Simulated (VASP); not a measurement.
# MgSe (Fm-3m) in VASP: further runs

One crystal, MgSe, is run at these levels: PBE; tasks: relaxation of cell and atoms, single point.

All numbers are computed with VASP 6.6.1; they aren't measurements. Logs are shortened: lines on timing, memory, paths and dates and some standing lists are left out, and cuts for length are marked.

## (1) Starting point

It takes space group Fm-3m (No. 225, cubic). Conventional cell: a = 5.467 Å, b = 5.467 Å, c = 5.467 Å, α = 90.00°, β = 90.00°, γ = 90.00°. Mg (site symmetry m-3m) is surrounded by 6 Se at 2.73 Å. Around Se (site symmetry m-3m) lie 6 Mg at 2.73 Å.

The cell comes from a database or a generator and needn't be the stable form of this composition.

## (2) Relaxation of cell and atoms, PBE

Contents of INCAR:

```
ALGO = Normal
EDIFF = 1E-6
EDIFFG = -0.005
ENCUT = 600
GGA = PE
IBRION = 2
ISIF = 3
ISMEAR = 0
LASPH = T
LCHARG = F
LREAL = F
LWAVE = F
NELM = 100
NSW = 100
PREC = Accurate
SIGMA = 0.02
```

Contents of KPOINTS:

```
k-points
0
Gamma
  8 8 8
```

Contents of POSCAR:

```
MgSe
1.0
    0.0000000000      2.7337235204      2.7337235204
    2.7337235204      0.0000000000      2.7337235204
    2.7337235204      2.7337235204      0.0000000000
Mg Se
1 1
Direct
    0.0000000000      0.0000000000      0.0000000000
    0.5000000000      0.5000000000      0.5000000000
```

Potentials or basis: VASP PAW PBE potentials, release 64 (Mg, Se).

Run with:

```bash
> cat potpaw_PBE.64/Mg/POTCAR potpaw_PBE.64/Se/POTCAR > POTCAR
> mpirun -np 1 vasp_std > vasp.out
```

OUTCAR:

```text
EDIFF = 1E-6
   EDIFFG = -0.005
   ENCUT = 600
   GGA = PE
   IBRION = 2
   ISIF = 3
   ISMEAR = 0
   LASPH = T
   LREAL = F
   NELM = 100
   NSW = 100
   PREC = Accurate

 ion  position               nearest neighbor table
   1  0.000  0.000  0.000-   2 2.73   2 2.73   2 2.73   2 2.73   2 2.73   2 2.73
   2  0.500  0.500  0.500-   1 2.73   1 2.73   1 2.73   1 2.73   1 2.73   1 2.73

  LATTYP: Found a face centered cubic cell.
 ALAT       =     5.4674470408

  Lattice vectors:

 A1 = (   0.0000000000,   2.7337235204,   2.7337235204)
 A2 = (   2.7337235204,   0.0000000000,   2.7337235204)
 A3 = (   2.7337235204,   2.7337235204,   0.0000000000)

Analysis of symmetry for initial positions (statically):
=====================================================================
 Subroutine PRICEL returns:
 Original cell was already a primitive cell.

 Routine SETGRP: Setting up the symmetry group for a
 face centered cubic supercell.

 Subroutine GETGRP returns: Found 48 space group operations
 (whereof 48 operations were pure point group operations)
 out of a pool of 48 trial point group operations.

The static configuration has the point symmetry O_h .

Analysis of symmetry for dynamics (positions and initial velocities):
=====================================================================
 Subroutine PRICEL returns:
 Original cell was already a primitive cell.

 Routine SETGRP: Setting up the symmetry group for a
 face centered cubic supercell.

 Subroutine GETGRP returns: Found 48 space group operations
 (whereof 48 operations were pure point group operations)
 out of a pool of 48 trial point group operations.

The dynamic configuration has the point symmetry O_h .

 Subroutine INISYM returns: Found 48 space group operations
 (whereof 48 operations are pure point group operations),
 and found     1 'primitive' translations

----------------------------------------------------------------------------------------

                                     Primitive cell

  volume of cell :      40.8596

  direct lattice vectors                    reciprocal lattice vectors
     0.000000000  2.733723520  2.733723520    -0.182900720  0.182900720  0.182900720
     2.733723520  0.000000000  2.733723520     0.182900720 -0.182900720  0.182900720
     2.733723520  2.733723520  0.000000000     0.182900720  0.182900720 -0.182900720

  length of vectors
     3.866068878  3.866068878  3.866068878     0.316793340  0.316793340  0.316793340

  position of ions in fractional coordinates (direct lattice)
     0.000000000  0.000000000  0.000000000
     0.500000000  0.500000000  0.500000000

  ion indices of the primitive-cell ions
   primitive index   ion index
                 1           1
                 2           2

----------------------------------------------------------------------------------------

 KPOINTS: k-points

Automatic generation of k-mesh.
 Grid dimensions read from file:
 generate k-points for:    8    8    8

 Generating k-lattice:

  Cartesian coordinates                     Fractional coordinates (reciprocal lattice)
    -0.022862590  0.022862590  0.022862590     0.125000000  0.000000000  0.000000000
     0.022862590 -0.022862590  0.022862590     0.000000000  0.125000000  0.000000000
     0.022862590  0.022862590 -0.022862590     0.000000000  0.000000000  0.125000000

  Length of vectors
     0.039599167  0.039599167  0.039599167

  Shift w.r.t. Gamma in fractional coordinates (k-lattice)
     0.000000000  0.000000000  0.000000000

 Subroutine IBZKPT returns following result:
 ===========================================

 Found     29 irreducible k-points:

 Following reciprocal coordinates:
            Coordinates               Weight
  0.000000  0.000000  0.000000      1.000000
  0.125000  0.000000  0.000000      8.000000
  0.250000  0.000000  0.000000      8.000000
  0.375000  0.000000  0.000000      8.000000
  0.500000  0.000000  0.000000      4.000000
  0.125000  0.125000  0.000000      6.000000
[... 16 lines left out ...]
  0.500000  0.250000  0.125000     48.000000
 -0.375000  0.250000  0.125000     24.000000
 [... further k-points ...]
   k-points           NKPTS =     29   k-points in BZ     NKDIM =     29   number of bands    NBANDS=      8
   number of dos      NEDOS =    301   number of ions     NIONS =      2
   total plane-waves  NPLWV =  32768
   dimension x,y,z NGX =    32 NGY =   32 NGZ =   32
   dimension x,y,z NGXF=    64 NGYF=   64 NGZF=   64
   ions per type =               1   1
   NGX,Y,Z   is equivalent  to a cutoff of  13.76, 13.76, 13.76 a.u.
   NGXF,Y,Z  is equivalent  to a cutoff of  27.52, 27.52, 27.52 a.u.
 SYSTEM =  unknown system
   PREC   = accura    normal or accurate (medium, high low for compatibility)
   ISTART =      0    job   : 0-new  1-cont  2-samecut
   ICHARG =      2    charge: 1-file 2-atom 10-const
   ISPIN  =      1    spin polarized calculation?
   LNONCOLLINEAR =      F non collinear calculations
   LSORBIT =      F    spin-orbit coupling
   LASPH  =      T    aspherical Exc in radial PAW
   ENCUT  =  600.0 eV  44.10 Ry    6.64 a.u.   7.72  7.72  7.72*2*pi/ulx,y,z
   NELM   =    100;   NELMIN=  2; NELMDL= -5     # of ELM steps
   EDIFF  = 0.1E-05   stopping-criterion for ELM
   LREAL  =      F    real-space projection
   EDIFFG = -.5E-02   stopping-criterion for IOM
   NSW    =    100    number of steps for IOM
   IBRION =      2    ionic relax: 0-MD 1-quasi-New 2-CG
   NFREE  =      1    steps in history (QN), initial steepest desc. (CG)
   ISIF   =      3    stress and relaxation
   ISYM   =      2    0-nonsym 1-usesym 2-fastsym
   POTIM  = 0.5000    time-step for ionic-motion
   TEBEG  =    0.0;   TEEND  =   0.0 temperature during run
   PSTRESS=    0.0 pullay stress
   NELECT =       8.0000    total number of electrons
   NUPDOWN=      -1.0000    fix difference up-down
   EMIN   =  10.00;   EMAX   =-10.00  energy-range for DOS
   EFERMI =   0.00;   METHOD = LEGACY
   ISMEAR =     0;   SIGMA  =   0.02  broadening in eV -4-tet -1-fermi 0-gaus
   EFERMI_NEDOS =   21; number of points for ismear=-14 and -15
   IALGO  =     38    algorithm
   IMIX   =      4    mixing-type and parameters
     AMIX     =   0.40;   BMIX     =  1.00
     AMIX_MAG =   1.60;   BMIX_MAG =  1.00
  volume/ion in A,a.u.               =      20.43       137.87
  Fermi-wavevector in a.u.,A,eV,Ry     =   0.950620  1.796411 12.295288  0.903678
  Thomas-Fermi vector in A             =   2.079014
   LORBIT       =      0    0 simple, 1 ext, 2 COOP (PROOUT), +10 PAW based schemes
   GGA     = PE    functional components
   LHFCALC =     F    Hartree Fock is set to
   AEXX    =    0.0000 exact exchange contribution
   IVDW    =     0    specifies the selected vdW correction
   LEPSILON=     F    determine dielectric tensor
   LRPA    =     F    only Hartree local field effects (RPA)
 conjugate gradient relaxation of ions
 non-spin polarized calculation
 Gauss-broadening in eV      SIGMA  =   0.02
  energy-cutoff  :      600.00
  volume of cell :       40.86
 maximum number of plane-waves:      1380
   NGX = 15   NGY = 15   NGZ = 15

--------------------------------------- Ionic step        1  -------------------------------------------

 number of electron       8.0000000 magnetization

 Free energy of the ion-electron system (eV)
  ---------------------------------------------------
  ext. energy  EPLUGINS =         0.00000000
  ---------------------------------------------------
  free energy    TOTEN  =        -7.48718569 eV

  energy without entropy =       -7.48718569  energy(sigma->0) =       -7.48718569

------------------------ aborting loop because EDIFF is reached ----------------------------------------

  FORCE on cell =-STRESS in cart. coord.  units (eV):
  Direction    XX          YY          ZZ          XY          YZ          ZX
  --------------------------------------------------------------------------------------
  -------------------------------------------------------------------------------------
  Total        0.3305370      0.3305370      0.3305370      0.0000000     -0.0000000      0.0000000
  in kB       12.9609532     12.9609532     12.9609532      0.0000000     -0.0000000      0.0000000
  external PRESSURE =      12.9609532 kB  Pullay stress =       0.0000000 kB
[... 57 lines left out ...]
  energy  without entropy=       -7.4903796601  energy(sigma->0) =       -7.49037966

--------------------------------------- Ionic step        3  -------------------------------------------

 number of electron       8.0000001 magnetization

 Free energy of the ion-electron system (eV)
  ---------------------------------------------------
  ext. energy  EPLUGINS =         0.00000000
  ---------------------------------------------------
  free energy    TOTEN  =        -7.49048348 eV

  energy without entropy =       -7.49048348  energy(sigma->0) =       -7.49048348

 E-fermi :   3.1048     XC(G=0):  -9.3722

 val. band max:        2.9854879104   @ k =   0.0000   0.0000   0.0000
 cond. band min:       4.7380132709   @ k =   0.5000   0.5000   0.0000
 fundamental gap:      1.7525253605
 Fermi energy:         3.1047578124

 k-point     1 :       0.0000    0.0000    0.0000
  band No.  band energies     occupation
      1      -9.7998      2.00000
      2       2.9855      2.00000
      3       2.9855      2.00000
      4       2.9855      2.00000
      5       5.3903      0.00000
      6      10.4062      0.00000
      7      10.4062      0.00000
      8      10.4062      0.00000
[... 243 lines left out ...]
 k-point    24 :      -0.3750    0.2500    0.1250
  band No.  band energies     occupation
      1      -8.5876      2.00000
      2      -1.3012      2.00000
      3       0.8479      2.00000
      4       1.8246      2.00000
      5       7.6552      0.00000
      6       8.3480      0.00000
      7      10.6440      0.00000
      8      11.9176      0.00000

 [... further k-points ...]

------------------------ aborting loop because EDIFF is reached ----------------------------------------

  FORCE on cell =-STRESS in cart. coord.  units (eV):
  Direction    XX          YY          ZZ          XY          YZ          ZX
  --------------------------------------------------------------------------------------
  -------------------------------------------------------------------------------------
  Total       -0.0007866     -0.0007866     -0.0007866      0.0000000      0.0000000      0.0000000
  in kB       -0.0302290     -0.0302290     -0.0302290      0.0000000      0.0000000      0.0000000
  external PRESSURE =      -0.0302290 kB  Pullay stress =       0.0000000 kB
[... 17 lines left out ...]
  FREE ENERGIE OF THE ION-ELECTRON SYSTEM (eV)
  ---------------------------------------------------
  free  energy   TOTEN  =        -7.4904834758 eV

  energy  without entropy=       -7.4904834758  energy(sigma->0) =       -7.49048348

 reached required accuracy - stopping structural energy minimisation
```

Run time: 17 s. Hardware: 1 thread of AMD EPYC 7R13 (Zen 3), shared host; peak memory 0.16 GiB.

Results:

- Free energy: -7.4905 eV
- Relaxed volume: 20.84 Å³/atom
- Relaxed cell: a = 3.892 Å, b = 3.892 Å, c = 3.892 Å, α = 60.00°, β = 60.00°, γ = 60.00°
- Space group after relaxing (to 0.05 Å): Fm-3m (No. 225)
- Energy gained by relaxing: 1.6 meV/atom
- Ionic steps: 3
- Pressure after relaxing: 0.0 GPa
- Band gap on the k mesh: 1.75 eV, indirect (least direct gap 2.40 eV)

Step by step:
| step | energy change (eV) | largest force (eV/Å) | pressure (GPa) | volume (Å³) |
| --- | --- | --- | --- | --- |
| 1 | 0.0000 | 0.0000 | 1.30 | 40.86 |
| 2 | -0.0032 | 0.0000 | -0.23 | 41.84 |
| 3 | -0.0033 | 0.0000 | 0.00 | 41.69 |

Final structure:
```
Mg Se
1.0
     0.00000    2.75212    2.75212
     2.75212    0.00000    2.75212
     2.75212    2.75212    0.00000
Mg Se
1 1
Direct
  0.00000 0.00000 0.00000
  0.50000 0.50000 0.50000
```

A k mesh can miss the band edges. PBE gaps usually lie below the measured ones, often by a third to a half.

## (3) Single point, PBE

Contents of INCAR:

```
  ALGO = Normal
  EDIFF = 1E-6
  ENCUT = 520
  GGA = PE
  ISIF = 2
  ISMEAR = 0
  LASPH = True
  LCHARG = False
  LREAL = False
  LWAVE = False
  NBANDS = 11
  NELM = 100
  PREC = Accurate
  SIGMA = 0.1
```

Contents of KPOINTS:

```
k-points
0
Gamma
  6 6 6
```

POSCAR is that of step 2.

Potentials or basis: VASP PAW PBE potentials, release 64 (Mg, Se).

Run with:

```bash
> cat potpaw_PBE.64/Mg/POTCAR potpaw_PBE.64/Se/POTCAR > POTCAR
> mpirun -np 1 vasp_std > vasp.out
```

Wall time 6.8 s (1 thread of AMD EPYC 7R13 (Zen 3), shared host); peak memory 0.13 GiB.

Results (log left out):

```yaml
Free_energy: -7.4823 eV
Pressure: 1.3 GPa
Band_gap_on_the_k_mesh: 1.78 eV, indirect (least direct gap 2.54 eV)
```

Levels at points of the mesh, in eV from the valence-band top:
| k point | band 2 | band 3 | band 4 | band 5 | band 6 | band 7 |
| --- | --- | --- | --- | --- | --- | --- |
| (0.00, 0.00, 0.00) | 0.00 | 0.00 | 0.00 | 2.54 | 7.41 | 7.41 |
| (0.50, 0.00, 0.00) | -4.90 | -0.57 | -0.57 | 3.81 | 6.08 | 6.08 |
| (0.50, 0.50, 0.00) | -4.22 | -1.77 | -1.77 | 1.78 | 3.98 | 11.66 |

A k mesh can miss the band edges. As with any semilocal functional, this PBE gap is likely too small.

## (4) Single point, PBE (shear of c along a, cell held, atoms relaxed: +8.0 %)

Contents of INCAR:

```
SYSTEM = MgSe
ALGO = Fast ; EDIFF = 1E-6
ENCUT = 520 ; GGA = PE
ISIF = 2 ; ISMEAR = 0
LASPH = .True. ; LCHARG = .False.
LREAL = .False. ; LWAVE = .False.
NBANDS = 16 ; NELM = 100
PREC = Accurate ; SIGMA = 0.02
```

Contents of KPOINTS:

```
k-points
0
Gamma
  8 8 6
  0 0 0
```

Contents of POSCAR:

```
MgSe
1.0
    2.7543379145      2.7543379145      0.0000000000
   -2.7543379145      2.7543379145      0.0000000000
    0.3116177627      0.3116177627      5.5086758290
Mg Se
2 2
Direct
    0.0000000000      0.0000000000      0.0000000000
    0.5000000000      0.5000000000      0.5000000000
    0.5000000000      0.5000000000      0.0000000000
    0.0000000000      0.0000000000      0.5000000000
```

Run with:

```bash
> cat potpaw_PBE.64/Mg/POTCAR potpaw_PBE.64/Se/POTCAR > POTCAR
> mpirun -np 1 vasp_std > vasp.out
```

Wall time 1.7 min (1 thread of AMD EPYC 7R13 (Zen 3), shared host); peak memory 0.27 GiB.

The run converged. Its results:

- Free energy: -14.9110 eV
- Pressure: -0.2 GPa
- Band gap on the k mesh: 1.30 eV

Stress tensor (GPa, compression positive):
```
-0.29 -0.30 -2.38
-0.30 -0.29 -2.38
-2.38 -2.38  0.12
```

Levels at points of the mesh, in eV from the valence-band top:
| k point | band 4 | band 5 | band 6 | band 7 | band 8 | band 9 | band 10 | band 11 | band 12 | band 13 |
| --- | --- | --- | --- | --- | --- | --- | --- | --- | --- | --- |
| (0.00, 0.00, 0.00) | -2.08 | -2.05 | -0.74 | -0.36 | 0.00 | 1.39 | 1.93 | 3.69 | 6.49 | 7.04 |
| (0.50, 0.00, 0.00) | -4.17 | -2.63 | -2.63 | -0.96 | -0.96 | 4.41 | 4.41 | 5.96 | 5.96 | 6.57 |
| (0.00, 0.50, 0.00) | -4.12 | -2.68 | -2.68 | -0.96 | -0.96 | 4.40 | 4.40 | 6.06 | 6.06 | 6.24 |
| (0.50, 0.50, 0.00) | -4.47 | -2.42 | -2.42 | -1.72 | -1.72 | 1.30 | 1.30 | 3.77 | 3.77 | 10.63 |
| (0.00, 0.00, 0.50) | -3.03 | -1.36 | -1.36 | -1.35 | -1.35 | 3.57 | 3.57 | 4.82 | 4.82 | 6.67 |
| (0.50, 0.00, 0.50) | -4.97 | -1.26 | -1.06 | -0.76 | -0.55 | 3.04 | 3.76 | 5.15 | 5.43 | 5.94 |
| (0.00, 0.50, 0.50) | -5.15 | -1.08 | -1.08 | -0.72 | -0.72 | 3.35 | 3.35 | 5.47 | 5.47 | 6.04 |
| (0.50, 0.50, 0.50) | -3.60 | -3.54 | -3.54 | -2.77 | -2.77 | 3.94 | 3.94 | 6.08 | 6.08 | 7.28 |

A k mesh can miss the band edges.

## (5) Overview

```csv
task,cell,k mesh,cutoff (eV),smearing,gap on the mesh (eV),pressure (GPa)
relaxation of cell and atoms,relaxed,8 × 8 × 8,600,gaussian 0.02 eV,1.75,0.0
single point,as given,6 × 6 × 6,520,gaussian 0.1 eV,1.78,1.3
single point,"shear of c along a, cell held, atoms relaxed: +8.0 %",8 × 8 × 6,520,gaussian 0.02 eV,1.30,-0.2
```

Alike in all rows: level PBE; potentials or basis VASP PAW PBE potentials, release 64 (Mg, Se); no spin polarisation.

Total energies depend on the potentials used, so only differences within one code and one set of settings carry meaning.
